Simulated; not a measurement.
Bands of PaO₂

```
Pa O
1.0
     0.00000    2.75250    2.75250
     2.75250    0.00000    2.75250
     2.75250    2.75250    0.00000
Pa O
1 2
Direct
  0.00000 0.00000 0.00000
  0.25000 0.25000 0.25000
  0.75000 0.75000 0.75000
```

Atoms are numbered in the order listed.

The conventional cell has a = 5.505 Å, b = 5.505 Å, c = 5.505 Å, α = 90.00°, β = 90.00°, γ = 90.00°. Around Pa (atom 1) lie 8 O at 2.38 Å. O (atom 2) has 4 Pa at 2.38 Å as nearest neighbours.

The geometry is COD entry 9009026, unchecked; take it as a test cell.

Where the f shell is localised, expect the real compound to differ from this run without U.

Spin–orbit coupling is left out, though it moves levels of the heavy atoms by tenths of an eV or more.

Level of theory: DFT, PBE, all-electron LAPW, scalar-relativistic.

The runs use a Γ-centred 8×8×8 k mesh, Fermi–Dirac smearing of 0.02 eV, basis error target 0.5 meV/atom, no spin polarisation.

Points in fractions of the reciprocal vectors of this cell: Γ (0, 0, 0), X (0.5, 0, 0.5), U (0.625, 0.25, 0.625), K (0.375, 0.375, 0.75), L (0.5, 0.5, 0.5), W (0.5, 0.25, 0.75). The path joins them by straight lines in the order Γ–X–U–K–Γ–L–W–X; legs that retrace an earlier one aren't tabulated. Energies are in eV from the Fermi level.

Task: Metal or insulator at this level of theory?

Result: No gap opens: metallic or semimetallic.

Task: Tabulate bands 27 to 33, counted from the lowest band of the run, along the path.

Result: 
```json
{"k (1/Å)": "0.00", "point": "Γ", "band 27": "-7.85", "band 28": "-4.71", "band 29": "-4.71", "band 30": "-4.71", "band 31": "0.81", "band 32": "0.81", "band 33": "0.81"}
{"k (1/Å)": "0.29", "point": "", "band 27": "-7.46", "band 28": "-5.37", "band 29": "-4.57", "band 30": "-4.57", "band 31": "0.59", "band 32": "0.81", "band 33": "0.81"}
{"k (1/Å)": "0.57", "point": "", "band 27": "-6.67", "band 28": "-6.44", "band 29": "-4.32", "band 30": "-4.32", "band 31": "0.25", "band 32": "0.71", "band 33": "0.71"}
{"k (1/Å)": "0.86", "point": "", "band 27": "-5.95", "band 28": "-5.30", "band 29": "-4.36", "band 30": "-4.36", "band 31": "0.03", "band 32": "0.44", "band 33": "0.44"}
{"k (1/Å)": "1.14", "point": "X", "band 27": "-5.12", "band 28": "-4.85", "band 29": "-4.85", "band 30": "-4.76", "band 31": "-0.05", "band 32": "0.32", "band 33": "0.32"}
{"k (1/Å)": "1.24", "point": "", "band 27": "-5.13", "band 28": "-4.89", "band 29": "-4.82", "band 30": "-4.75", "band 31": "-0.02", "band 32": "0.27", "band 33": "0.33"}
{"k (1/Å)": "1.34", "point": "", "band 27": "-5.15", "band 28": "-5.02", "band 29": "-4.81", "band 30": "-4.67", "band 31": "0.06", "band 32": "0.14", "band 33": "0.35"}
{"k (1/Å)": "1.44", "point": "", "band 27": "-5.22", "band 28": "-5.19", "band 29": "-4.84", "band 30": "-4.52", "band 31": "0.00", "band 32": "0.18", "band 33": "0.38"}
{"k (1/Å)": "1.54", "point": "U", "band 27": "-5.47", "band 28": "-5.23", "band 29": "-4.90", "band 30": "-4.34", "band 31": "-0.12", "band 32": "0.31", "band 33": "0.41"}
{"k (1/Å)": "1.72", "point": "", "band 27": "-5.59", "band 28": "-5.13", "band 29": "-4.93", "band 30": "-4.33", "band 31": "-0.16", "band 32": "0.38", "band 33": "0.46"}
{"k (1/Å)": "1.89", "point": "", "band 27": "-5.61", "band 28": "-5.10", "band 29": "-4.89", "band 30": "-4.36", "band 31": "-0.18", "band 32": "0.40", "band 33": "0.49"}
{"k (1/Å)": "2.07", "point": "", "band 27": "-5.59", "band 28": "-5.13", "band 29": "-4.93", "band 30": "-4.33", "band 31": "-0.16", "band 32": "0.38", "band 33": "0.46"}
{"k (1/Å)": "2.24", "point": "K", "band 27": "-5.47", "band 28": "-5.23", "band 29": "-4.90", "band 30": "-4.34", "band 31": "-0.12", "band 32": "0.31", "band 33": "0.41"}
{"k (1/Å)": "2.55", "point": "", "band 27": "-6.34", "band 28": "-5.33", "band 29": "-5.33", "band 30": "-3.99", "band 31": "-0.13", "band 32": "0.54", "band 33": "0.63"}
{"k (1/Å)": "2.85", "point": "", "band 27": "-6.24", "band 28": "-5.81", "band 29": "-5.20", "band 30": "-4.17", "band 31": "0.29", "band 32": "0.63", "band 33": "0.79"}
{"k (1/Å)": "3.15", "point": "", "band 27": "-7.33", "band 28": "-5.11", "band 29": "-4.89", "band 30": "-4.54", "band 31": "0.61", "band 32": "0.74", "band 33": "0.81"}
{"k (1/Å)": "3.45", "point": "Γ", "band 27": "-7.85", "band 28": "-4.71", "band 29": "-4.71", "band 30": "-4.71", "band 31": "0.81", "band 32": "0.81", "band 33": "0.81"}
{"k (1/Å)": "3.70", "point": "", "band 27": "-7.47", "band 28": "-4.91", "band 29": "-4.76", "band 30": "-4.76", "band 31": "0.71", "band 32": "0.71", "band 33": "0.81"}
{"k (1/Å)": "3.95", "point": "", "band 27": "-6.57", "band 28": "-5.25", "band 29": "-4.84", "band 30": "-4.84", "band 31": "0.54", "band 32": "0.54", "band 33": "0.72"}
{"k (1/Å)": "4.20", "point": "", "band 27": "-5.76", "band 28": "-5.38", "band 29": "-4.85", "band 30": "-4.85", "band 31": "0.04", "band 32": "0.45", "band 33": "0.45"}
{"k (1/Å)": "4.44", "point": "L", "band 27": "-5.56", "band 28": "-5.27", "band 29": "-4.82", "band 30": "-4.82", "band 31": "-0.26", "band 32": "0.42", "band 33": "0.42"}
{"k (1/Å)": "4.64", "point": "", "band 27": "-5.99", "band 28": "-5.25", "band 29": "-4.85", "band 30": "-4.50", "band 31": "-0.25", "band 32": "0.41", "band 33": "0.45"}
{"k (1/Å)": "4.85", "point": "", "band 27": "-6.27", "band 28": "-5.19", "band 29": "-4.90", "band 30": "-4.25", "band 31": "-0.22", "band 32": "0.40", "band 33": "0.55"}
{"k (1/Å)": "5.05", "point": "", "band 27": "-5.61", "band 28": "-5.10", "band 29": "-4.89", "band 30": "-4.36", "band 31": "-0.18", "band 32": "0.40", "band 33": "0.49"}
{"k (1/Å)": "5.25", "point": "W", "band 27": "-5.05", "band 28": "-5.05", "band 29": "-4.88", "band 30": "-4.72", "band 31": "-0.16", "band 32": "0.41", "band 33": "0.41"}
{"k (1/Å)": "5.39", "point": "", "band 27": "-5.08", "band 28": "-4.99", "band 29": "-4.88", "band 30": "-4.73", "band 31": "-0.11", "band 32": "0.32", "band 33": "0.40"}
{"k (1/Å)": "5.54", "point": "", "band 27": "-5.10", "band 28": "-4.93", "band 29": "-4.87", "band 30": "-4.74", "band 31": "0.03", "band 32": "0.16", "band 33": "0.36"}
{"k (1/Å)": "5.68", "point": "", "band 27": "-5.11", "band 28": "-4.87", "band 29": "-4.85", "band 30": "-4.75", "band 31": "0.01", "band 32": "0.22", "band 33": "0.33"}
{"k (1/Å)": "5.82", "point": "X", "band 27": "-5.12", "band 28": "-4.85", "band 29": "-4.85", "band 30": "-4.76", "band 31": "-0.05", "band 32": "0.32", "band 33": "0.32"}
```

Time and hardware: the run behind this (3 atoms in its input) took 16 s on one thread (processor not recorded). The program was a development build.
